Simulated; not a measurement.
# HgPd: the cost of one run

Method: DFT r²SCAN, scalar-relativistic.

### 1 The starting structure

It takes space group P4/mmm (No. 123, tetragonal). The conventional cell has a = 3.061 Å, b = 3.061 Å, c = 3.775 Å, α = 90.00°, β = 90.00°, γ = 90.00°. Around Hg (site symmetry 4/mmm) lie 8 Pd at 2.87 Å and 4 Hg at 3.06 Å. Pd (site symmetry 4/mmm) is surrounded by 8 Hg at 2.87 Å and 4 Pd at 3.06 Å.

Structure file:

```cif
data_structure
_symmetry_space_group_name_H-M 'P4/mmm'
_symmetry_Int_Tables_number 123
_cell_length_a 3.0614
_cell_length_b 3.0614
_cell_length_c 3.7748
_cell_angle_alpha 90.000
_cell_angle_beta 90.000
_cell_angle_gamma 90.000
_cell_volume 35.38
loop_
_atom_site_label
_atom_site_type_symbol
_atom_site_symmetry_multiplicity
_atom_site_Wyckoff_symbol
_atom_site_fract_x
_atom_site_fract_y
_atom_site_fract_z
_atom_site_occupancy
Hg1 Hg 1 a 0.00000 0.00000 0.00000 1
Pd1 Pd 1 d 0.50000 0.50000 0.50000 1
```

The file gives the conventional cell by its symmetry; the runs use the cell typed in the input.

Structure from a Materials Project entry, not relaxed further.

Atoms are numbered in the order of the input: Hg1, Pd2.

### 2 Volume × 0.9405, LAPW

The input, input.yaml:

```yaml
crystal:
  lattice:
    - [2.9994286073, 0.0, 0.0]
    - [0.0, 2.9994286073, 0.0]
    - [0.0, 0.0, 3.6983680756]
  atoms:
    - { symbol: Hg, position: [0.0, 0.0, 0.0] }
    - { symbol: Pd, position: [0.5, 0.5, 0.5] }
kpoints:
  mp_grid: { grid: [12, 12, 10] }
scf:
  occupations: { method: fermi_dirac, width: 0.08 }
hamiltonian:
  xc: r2scan
  pseudopotentials: { kind: all_electron, lapw: { basis_error: 0.0005 } }
output:
  forces: true
  stress: true
  eigenvalues: true
```

Launch:

```sh
$ dft run input.yaml --threads 1 --pin off --max-ram 2048MiB --backend cpu --events-out ev --progress --plain --runs-dir out
```

**Question.** How long does this run take on 1 thread of Intel Xeon 6975P-C (Granite Rapids), shared host?

About 54 s.
